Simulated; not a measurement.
**RbH: deformation potentials from a series**

```yaml
crystal:
  lattice:
    - [0.00000, 3.01850, 3.01850]
    - [3.01850, 0.00000, 3.01850]
    - [3.01850, 3.01850, 0.00000]
  atoms:
    - { symbol: Rb, position: [0.00000, 0.00000, 0.00000] }
    - { symbol: H, position: [0.50000, 0.50000, 0.50000] }
```

Atoms are numbered in the order listed.

Conventional cell: a = 6.037 Å, b = 6.037 Å, c = 6.037 Å, α = 90.00°, β = 90.00°, γ = 90.00°. Rb (atom 1) has 6 H at 3.02 Å as nearest neighbours. Around H (atom 2) lie 6 Rb at 3.02 Å.

The cell is COD entry 9008709, as deposited and not checked against the literature; nothing was relaxed.

All numbers below come from DFT, PBEsol, all-electron LAPW, scalar-relativistic.

Numerical set-up: a Γ-centred 9×9×9 k mesh, Fermi–Dirac smearing of 0.01 eV, basis error target 1 meV/atom, no spin polarisation.

The strain is applied along the Cartesian axes of the cell as listed (the other components stay zero). Fractional coordinates are held (clamped ions).

The valence-band top of this crystal doesn't lie at Γ but 1.92 eV above the top filled level there.

Only quantities that a quadratic follows smoothly over the whole series are listed; rougher ones are left out.

```
    εzz  direct gap at Γ (eV)
-0.0200                 8.689
 0.0000                 8.572
 0.0100                 8.499
 0.0200                 8.419
```

Task: Fit the series and give the slopes at zero strain.

Result: Least-squares fits y = p0 + p1 x + p2 x² to the rows give direct gap at Γ (eV): p1 = -6.76, p2 = -44.

Task: One run, at εzz = -0.0100, is withheld. Predict its row.

Result: The fits give 8.635; the run gave 8.635.

Run times: 5 timed runs behind this (inputs of 2 atoms) took 4.3 to 4.5 s of wall time each (median 4.4 s), on one thread of Arm Neoverse V1 or Intel Xeon Platinum 8488C (Sapphire Rapids). Launch command: `dft run input.yaml --threads 1 --pin off --max-ram 3072MiB --backend cpu --events-out ev --progress --plain --runs-dir out`. The hosts were shared, so the times are rough. The program was a development build.
